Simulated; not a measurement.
# LiIn: properties at the relaxed cell

One table from this session's results is given with a row withheld; the runs are named, their logs left out.

Computed with an electronic-structure code (DFT r2SCAN, scalar-relativistic, plane waves, PAW, unless a step's input says otherwise).

1 further run of the same task is left out (set aside as unsound or not needed).

## The structure to begin with

It takes space group Fd-3m (No. 227, cubic). Conventional cell: a = 6.828 Å, b = 6.828 Å, c = 6.828 Å, α = 90.00°, β = 90.00°, γ = 90.00°. Around Li (site symmetry -43m) lie 4 In at 2.96 Å and 4 Li at 2.96 Å. Around In (site symmetry -43m) lie 4 In at 2.96 Å and 4 Li at 2.96 Å.

Structure file:

```xyz
4
Lattice="0.0000 3.4139 3.4139 3.4139 0.0000 3.4139 3.4139 3.4139 0.0000" Properties=species:S:1:pos:R:3 pbc="T T T"
Li    0.0000    0.0000    0.0000
Li    1.7070    1.7070    1.7070
In    3.4139    3.4139    3.4139
In    5.1209    5.1209    5.1209
```

It is the result of an earlier relaxation at this level (volume 19.89 Å³/atom; gap on the mesh: none (metal)).

The first run:

The input, input.yaml:

```yaml
crystal:
  lattice:
    - [0.0, 3.4139291486, 3.4139291486]
    - [3.4139291486, 0.0, 3.4139291486]
    - [3.4139291486, 3.4139291486, 0.0]
  atoms:
    - { symbol: Li, position: [0.0, 0.0, 0.0] }
    - { symbol: Li, position: [0.25, 0.25, 0.25] }
    - { symbol: In, position: [0.5, 0.5, 0.5] }
    - { symbol: In, position: [0.75, 0.75, 0.75] }
basis:
  ecutwfc: 500
kpoints:
  mp_grid: { grid: [12, 12, 12] }
  band_path:
    path:
      - [[0.0, 0.0, 0.0], [0.5, 0.0, 0.5], [0.625, 0.25, 0.625]]
      - [[0.375, 0.375, 0.75], [0.0, 0.0, 0.0], [0.5, 0.5, 0.5], [0.5, 0.25, 0.75], [0.5, 0.0, 0.5]]
    npoints: 14
hamiltonian:
  xc: r2scan
scf:
  occupations: { method: gaussian, width: 0.1 }
  n_extra_bands: 10
output:
  forces: true
  stress: true
  eigenvalues: true
  populations: true
  dos: { projected: true, de: 0.02, nscf_kmesh: { grid: [18, 18, 18] } }
  bader: true
```

Launch:

```console
> dft run input.yaml --threads 1 --pin off --max-ram 2560MiB --backend cpu --events-out ev --progress --plain --runs-dir out
```

Among the steps run: Bands, states and charges; The cell as listed, for comparison; Volume × 0.97; Point at V/V0 = 1.03; Volume × 0.94; Point at V/V0 = 1.06; The cell scaled to 0.91 of its volume; The cell scaled to 1.10 of its volume; Volume × 0.88.

One of the session's tables, all rows but one given; the rest of the session is left out.

It belongs to the step «Equation of state». 

```
volume (Å³/atom)  energy above the lowest point (meV/atom)  pressure (GPa)
          17.507                                      44.4            6.75
          18.104                                      23.4            4.60
          18.701                                       9.7            2.79
          19.298                                         ?               ?
          19.895                                       0.0           -0.01
          20.491                                       2.1           -1.08
          21.088                                       7.8           -1.98
          21.884                                      20.1           -2.97
```

Q: Estimate the row for volume (Å³/atom) = 19.298 from the others.

Worked estimate for «energy above the lowest point (meV/atom)». A straight line through the neighbours (18.701, 9.7) and (19.895, 0.0) gives 9.7 + (0.0 − 9.7) × (19.298 − 18.701) / (19.895 − 18.701) = 4.9; a parabola fitted to 4 rows on both sides gives 2.2.

The run gave: energy above the lowest point (meV/atom): 2.3; pressure (GPa): 1.27. In «energy above the lowest point (meV/atom)» the line misses by +2.6 and the parabola by -0.1.

Wall time of the runs with 4 atoms in the input, where recorded: r2SCAN single point (9 runs), 15 to 85 s each; r2SCAN cell relaxation, 63 s. They ran on one thread of Arm Neoverse V1. This isn't a like-for-like benchmark. The hosts were shared with other jobs. The program was a development build.
